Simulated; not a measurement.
Crystal: HgS.

```
Hg S
1.0
     0.00000    2.79076    2.79076
     2.79076    0.00000    2.79076
     2.79076    2.79076    0.00000
Hg S
1 1
Cartesian
  0.0000 0.0000 0.0000
  2.7908 2.7908 2.7908
```

Measurements of this composition are mostly on another form, of space group No. 152.

Base run:

| Quantity | Value |
| --- | --- |
| Program | unnamed code |
| Functional | PBE |
| Potentials or basis | SPMS NC |
| Cutoff | 626 eV (not typed: the program's choice for these potentials) |
| k mesh | 8 × 8 × 8 |
| Occupations | fermi-dirac, width 0.05 eV |
| Spin | no spin polarisation |

Its results: band gap on the k mesh none (metal or under the smearing width); pressure -0.7 GPa.

**Question.** The run is repeated on the same cell with these changes: functional from PBE to RPBE; potentials or basis from SPMS NC to built-in PAW; cutoff from 626 eV (not typed: the program's choice for these potentials) to 420 eV (not typed: the program's choice for these potentials). What comes out?

**Answer.** Band gap on the k mesh none (metal or under the smearing width); pressure 1.9 GPa.

Caveats: spin-orbit coupling is left out, which moves the levels of the heavy elements; the PAW data sets come from PBE, with cores solved anew for the run's functional, which leaves a small shift of forces and pressure (some runs).

Wall-clock times with 2 atoms in the input: RPBE band structure, 2.6 s; PBE band structure, 3.4 s. They ran on 2 threads of Arm Neoverse V1. Launch command: `dft run input.yaml --threads 2 --pin off --max-ram 5120MiB --backend cpu --events-out ev --progress --plain --runs-dir out`. This isn't a like-for-like benchmark. The hosts were shared with other jobs. The program was a development build.
